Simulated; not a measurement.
# GdCu: the change of pressure with volume per atom

Results calculated with an electronic-structure code, not measured. Periodic Kohn-Sham DFT of a crystal at fixed atoms; pressure and stress are positive in compression; the energy is the free energy less that of spherical unpolarised free atoms; site moments are those in the method's own spheres, positive along +z.

Cell of the first row (space group Pm-3m, No. 221):
```
cell vectors (Å)
   3.4547     0.0000     0.0000
   0.0000     3.4547     0.0000
   0.0000     0.0000     3.4547
atoms (fractions of the cell vectors)
Gd  0.50000  0.50000  0.50000
Cu  0.00000  0.00000  0.00000
```

Settings of every row: method frozen-core PAW; functional PBE; relativity scalar; k mesh 9x9x9; filling fermi-dirac; smearing width 0.08 eV; wave cutoff 420 eV; paw set soft_2.

Atom:
| element | start moment (bohr magneton) |
| --- | --- |
| Gd | 7 |
| Cu | 0 |

Limits: no spin-orbit coupling on heavy atoms; open f shell, the state may not be the lowest; with one magnetic atom in the cell only parallel moments are possible.

| row | volume per atom (Å³) | pressure (GPa) |
| --- | --- | --- |
| 1 | 20.615 | 3.496 |
| 2 | 21.045 | 1.955 |
| 3 | 21.474 | 0.568 |
| 4 | 21.904 | ? |
| 5 | 22.333 | -1.807 |

Cell moment is 7.09 bohr magneton in every row.

Question: what pressure should row 4 give?

Worked fit of pressure. Take u = (V_r/V)^(2/3) − 1 with V_r = 21.26 Å³ an atom, which is twice the finite (Eulerian) strain; such expansions in the strain, on which the Birch-Murnaghan equation of state is built, carry the rest volume and the bulk modulus. The shown rows have u = 0.02075, 0.0068, -0.00665, -0.03229. Least squares give pressure = 1.2416 + 103.078 × u + 268.3 × u² GPa; a straight line predicts inner rows, each left out in turn, worse (root mean square 0.12 against 7.2e-05 GPa). All shown rows lie on it to the printed digit. The withheld row has u = -0.0197, so the fit gives 1.2416 + 103.078 × (-0.0197) + 268.3 × (-0.0197)² = -0.685 GPa.

The calculation gave -0.682 GPa. The fit lies 0.003 GPa (0.057 % of the column's range) below it; its largest miss of a shown row is 0.000 GPa.

Timing: 5 timed runs behind this (inputs of 2 atoms) took 6.8 to 14 s of wall time each (median 8 s), on one thread (processor not recorded). The program was a development build.
